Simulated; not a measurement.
## Ni3Ge under changes of volume

One of the cells (11.000 Å³/atom); the others are scaled copies at fixed shape and fractional positions:

```
Ge Ni
1.0
     3.53033    0.00000    0.00000
     0.00000    3.53033    0.00000
     0.00000    0.00000    3.53033
Ge Ni
1 3
Direct
  0.00000 0.00000 0.00000
  0.50000 0.50000 0.00000
  0.00000 0.50000 0.50000
  0.50000 0.00000 0.50000
```

The cell comes from a database or a generator and needn't be the stable form of this composition.

| Quantity | Value |
| --- | --- |
| Program | unnamed code |
| Functional | PBE |
| Potentials or basis | built-in PAW |
| Cutoff | 420 eV (not typed: the program's choice for these potentials) |
| k mesh | 8 × 8 × 8 |
| Occupations | fermi-dirac, width 0.05 eV |
| Spin | collinear spin, ferromagnetic start |
| Starting moments | [0.0, 1.0, 1.0, 1.0] μB |

| volume (Å³/atom) | energy over the lowest point (meV/atom) | pressure (GPa) |
| --- | --- | --- |
| 10.340 | ? | ? |
| 10.560 | 48.23 | 18.8 |
| 10.780 | 26.26 | 13.3 |
| 11.000 | 11.40 | 8.5 |
| 11.220 | 2.88 | 4.1 |
| 11.440 | 0.00 | 0.2 |
| 11.660 | 2.19 | -3.3 |

Question: What does the run at 10.340 Å³/atom give?

Answer: Energy over the lowest point 78.13 meV/atom; pressure 24.9 GPa.

Worked out: A Birch-Murnaghan fit of order 3 (a polynomial in V^(-2/3)) to the other rows has its minimum at 11.45 Å³/atom with B0 = V·E''(V) = 190 GPa and B' = 4.9. It gives 78.16 meV/atom at 10.340 Å³/atom, against the run's 78.13, and -dE/dV = 24.9 GPa, against 24.9.

Energies are extrapolated to zero smearing.

Caveats: the starting moments weren't kept.

Run times: 7 timed runs behind this (PBE single point; inputs of 4 atoms) took 9.6 to 15 s of wall time each (median 10 s), on 2 threads of Arm Neoverse N1. Launch command: `dft run input.yaml --threads 2 --pin off --max-ram 5120MiB --backend cpu --events-out ev --progress --plain --runs-dir out`. The hosts were shared with other jobs. The program was a development build.
